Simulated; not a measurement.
Set up this calculation, as the native input.

| Property | Result |
| --- | --- |
| Task | relaxation of cell and atoms |
| Functional | PBEsol |
| Potentials or basis | all-electron LAPW, scalar-relativistic |
| Basis error allowed | 0.001 eV/atom |
| k mesh | 9 × 9 × 9 |
| Occupations | fermi-dirac, width 0.05 eV |
| Spin | collinear spin, ferromagnetic start |
| Starting moments | [1.0, 1.0] μB |
| Target pressure | 20 GPa |

Crystal: TiNi.

```
Ni Ti
1.0
     2.98807    0.00000    0.00000
     0.00000    2.98807    0.00000
     0.00000    0.00000    2.98807
Ni Ti
1 1
Direct
  0.00000 0.00000 0.00000
  0.50000 0.50000 0.50000
```

The cell comes from a database or a generator and needn't be the stable form of this composition.

The input as run:

input.yaml

```yaml
crystal:
  lattice:
    - [2.98806613, 0.0, 0.0]
    - [0.0, 2.98806613, 0.0]
    - [0.0, 0.0, 2.98806613]
  atoms:
    - { symbol: Ni, position: [0.0, 0.0, 0.0], spin: 1.0 }
    - { symbol: Ti, position: [0.5, 0.5, 0.5], spin: 1.0 }
kpoints:
  mp_grid: { grid: [9, 9, 9] }
scf:
  occupations: { method: fermi_dirac, width: 0.05 }
hamiltonian:
  xc: pbesol
  pseudopotentials: { kind: all_electron, lapw: { basis_error: 0.001 } }
magnetization:
  spin_polarized: true
output:
  forces: true
  stress: true
relax:
  f_tol: 0.005
  max_steps: 60
  cell: { p_target: 20 }
```

Potentials or basis: all-electron LAPW, scalar-relativistic.

Launch:

```bash
$ dft run input.yaml --threads 2 --pin off --max-ram 6144MiB --backend cpu --events-out ev --progress --plain --runs-dir out
```

It gave:

```yaml
Relaxed_volume: 11.93 Å³/atom
Relaxed_cell: a = 2.879 Å, b = 2.879 Å, c = 2.879 Å, α = 90.00°, β = 90.00°, γ = 90.00°
Space_group_after_relaxing_to_0.05_Å: Pm-3m (No. 221)
Energy_change_on_relaxing_the_enthalpy_is_what_falls: +64.7 meV/atom
Ionic_steps: 5
Pressure_after_relaxing: 20.0 GPa
Net_moment: 0.00 μB per cell
Absolute_moment: 0.00 μB per cell
```

Caveat: the starting moments weren't kept.

Wall time 38 s on 2 threads of AMD EPYC 7R43 64-Core Processor (Zen 3) (shared host), peak memory 0.49 GiB.
